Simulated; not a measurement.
Calculated ¹¹⁹Sn Mössbauer parameters for SnH₈N₂Cl₆

Cell: an entry of the Crystallography Open Database (COD) whose atoms were relaxed with PBE, the cell held.

```cif
data_SnH8N2Cl6
_symmetry_space_group_name_H-M 'Fm-3m'
_symmetry_Int_Tables_number 225
_cell_length_a 10.0640
_cell_length_b 10.0640
_cell_length_c 10.0640
_cell_angle_alpha 90.000
_cell_angle_beta 90.000
_cell_angle_gamma 90.000
loop_
_atom_site_label
_atom_site_type_symbol
_atom_site_symmetry_multiplicity
_atom_site_Wyckoff_symbol
_atom_site_fract_x
_atom_site_fract_y
_atom_site_fract_z
Sn Sn 4 a 0.0000 0.0000 0.0000
H H 32 f 0.3092 0.3092 0.3092
N N 8 c 0.2500 0.2500 0.2500
Cl Cl 24 e 0.5000 0.2449 0.5000
```

One atom of each set is listed; the run and its k-mesh use a cell of 17 atoms with edges of 7.12, 7.12, 7.12 Å.

Computed with an electronic-structure code: DFT, PBE, plane waves and PAW, scalar-relativistic, 420 eV cutoff, Γ-centred 5×5×5 k-points, Fermi–Dirac smearing 0.02 eV.

Isomer shifts (against SnO₂) follow from the electron density at the nucleus, δ = α(ρ − ρ₀), with α = 0.099 mm s⁻¹ a₀³ and ρ₀ = 183191.44 a₀⁻³ from a line fitted to 8 measured compounds at this level of theory (rms miss 0.12 mm/s). ΔE_Q = ½eQV_zz(1 + η²/3)^½ with Q = -0.132 b for the 23.9 keV state.

(1) Where do the absorption lines lie?

Results:

(1) Sn (1 atom a cell): δ = 0.68, |ΔE_Q| = 0.00 mm/s, a single line at 0.68 mm/s.

Cost: the run behind this (17 atoms in its input) needed 28 s of wall time on one thread of Arm Neoverse V1. Command: `dft run input.yaml --threads 1 --pin off --max-ram 3072MiB --backend cpu --events-out ev --progress --plain --runs-dir out`. The host was shared with other jobs. The program was a development build.
